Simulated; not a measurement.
Molecular dynamics on a 1×1×1 supercell (3 atoms) of CdBr2 (R-3m), relaxed with r2SCAN+rVV10. Forces come from PBE in a PAW code: a Nosé-Hoover thermostat at fixed volume, 200 K, steps of 3 fs. Computed, non-magnetic; the trajectory is short and the cell small, so nothing here is a converged average.

```yaml
crystal:
  lattice:
    - [1.9905408214, 1.149239279, 6.282793985]
    - [-1.9905408214, 1.149239279, 6.282793985]
    - [0.0, -2.2984785581, 6.282793985]
  atoms:
    - { symbol: Cd, position: [0.0, 0.0, 0.0] }
    - { symbol: Br, position: [0.250247775, 0.250247775, 0.250247775] }
    - { symbol: Br, position: [0.749752225, 0.749752225, 0.749752225] }
kpoints:
  mp_grid: { grid: [4, 4, 4] }
hamiltonian:
  xc: pbe
scf:
  occupations: { method: fermi_dirac, width: 0.02 }
md:
  ensemble: nvt_nose_hoover
  temperature: 200
  timestep: 3.0
  n_steps: 30
  initial_velocities: maxwell_boltzmann
  seed: 8292
```

Command: `dft run input.yaml --threads 4 --pin off --max-ram 3686MiB --backend cpu --events-out ev --progress --plain --runs-dir out`. It took 29 s on 4 threads of Arm Neoverse V1 (shared host); peak host memory 0.45 GiB.

```
step  t (fs)  T (K)  free energy F from step 0 (meV/atom)  kinetic energy (meV/atom)  largest force (eV/Å)
   0       0    200                                   0.0                       17.2                  0.10
   1       3    197                                   0.3                       17.0                  0.12
   2       6    193                                   0.6                       16.6                  0.15
   3       9    187                                   1.1                       16.1                  0.17
   4      12    180                                   1.7                       15.5                  0.20
   5      15    172                                   2.4                       14.8                  0.23
   6      18    163                                   3.2                       14.0                  0.26
   7      21    153                                   4.1                       13.2                  0.29
   8      24    142                                   5.0                       12.3                  0.32
   9      27    131                                   6.0                       11.3                  0.35
  10      30    120                                   7.0                       10.4                  0.38
  11      33    109                                   8.0                        9.4                  0.40
  12      36     98                                   9.0                        8.5                  0.43
  13      39     88                                   9.9                        7.6                  0.45
  14      42     78                                  10.8                        6.8                  0.47
  15      45     70                                  11.5                        6.0                  0.48
  16      48     63                                  12.2                        5.4                  0.49
  17      51     57                                  12.7                        4.9                  0.50
  18      54     53                                  13.2                        4.6                  0.51
  19      57     50                                  13.4                        4.4                  0.51
  20      60     50                                  13.5                        4.3                  0.50
  21      63     51                                  13.5                        4.4                  0.50
  22      66     53                                  13.4                        4.6                  0.48
  23      69     58                                  13.1                        5.0                  0.47
  24      72     63                                  12.7                        5.5                  0.45
  25      75     70                                  12.3                        6.1                  0.43
  26      78     78                                  11.7                        6.7                  0.40
  27      81     87                                  11.2                        7.5                  0.38
  28      84     96                                  10.6                        8.3                  0.35
  29      87    105                                  10.1                        9.1                  0.32
  30      90    114                                   9.6                        9.9                  0.30
```

The temperature starts at 200 K, is lowest at step 20 (50 K, 60 fs) and ends at 114 K. The thermostat hasn't had time to restore it. The atoms start on their lattice sites with kinetic energy alone, so much of it first passes into potential energy. By the last step the atoms have moved 0.10 Å in the root mean square, the drift of the whole cell taken out, 0.13 Å at most.

Positions (Å) and forces (eV/Å) at step 30:
```
Cd  -0.008   0.051   0.007    -0.043  -0.293   0.002
Br   0.083  -0.106   4.695    -0.098   0.278  -0.055
Br  -0.072   0.034  14.144     0.141   0.015   0.053
```
